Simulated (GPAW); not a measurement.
Here is a GPAW 26.7.0 calculation.

The input run.py:

```python
from ase import Atoms
from ase.dft.bandgap import bandgap
from ase.io import write
from ase.units import GPa
from gpaw import GPAW, PW

atoms = Atoms(['Ca', 'F', 'F'],
              cell=[[3.749573, 0.0, 0.0],
                    [0.0, 3.749573, 0.0],
                    [0.0, 0.0, 3.022894]],
              scaled_positions=[[-0.00233, 0.006772, 0.512179],
                                [0.497501, -0.010647, 0.009914],
                                [0.011946, 0.505726, 0.000284]],
              pbc=True)

calc = GPAW(mode=PW(800),
            xc='PBE',
            kpts={'size': (7, 7, 9), 'gamma': True},
            occupations={'name': 'fermi-dirac', 'width': 0.05},
            nbands=22,
            convergence={'density': 1e-05, 'energy': 1e-05},
            maxiter=150,
            txt='gpaw.txt')
atoms.calc = calc
energy = atoms.get_potential_energy()
forces = atoms.get_forces()
stress = atoms.get_stress()
calc.write('gs.gpw')
write('result.traj', atoms)
print(f'Energy: {energy:.6f} eV')
print('Forces (eV/A):')
print(forces.round(4))
print('Stress (GPa):', (stress / GPa).round(3))
print('Fermi level:', round(calc.get_fermi_level(), 4), 'eV')
print(f'Gap: {bandgap(calc)[0]:.4f} eV, direct: {bandgap(calc, direct=True)[0]:.4f} eV')
```

Potentials or basis: GPAW PAW data sets (gpaw-data 1.2.1), pw.

Command:

```bash
$ OMP_NUM_THREADS=1 python run.py
```

Question: Predict the largest force.

Answer: 0.297 eV/Å.

Question: What does it give for the band gap on the k mesh?

Answer: 5.22 eV, indirect (least direct gap 5.75 eV).

Question: What does it give for the pressure?

Answer: -1.3 GPa.

Forces on the atoms (eV/Å):
```
Ca   0.037 -0.054 -0.062
F    0.171  0.240  0.035
F   -0.209 -0.186  0.028
```

Caveat: an odd mesh through Γ misses points on the zone boundary, where band edges often lie.

A run of the PBE single point behind this (3 atoms in its input) took 5.2 min of wall time on one thread of Intel Xeon at 2.5 GHz (Skylake/Cascade Lake). The host was shared with other jobs.
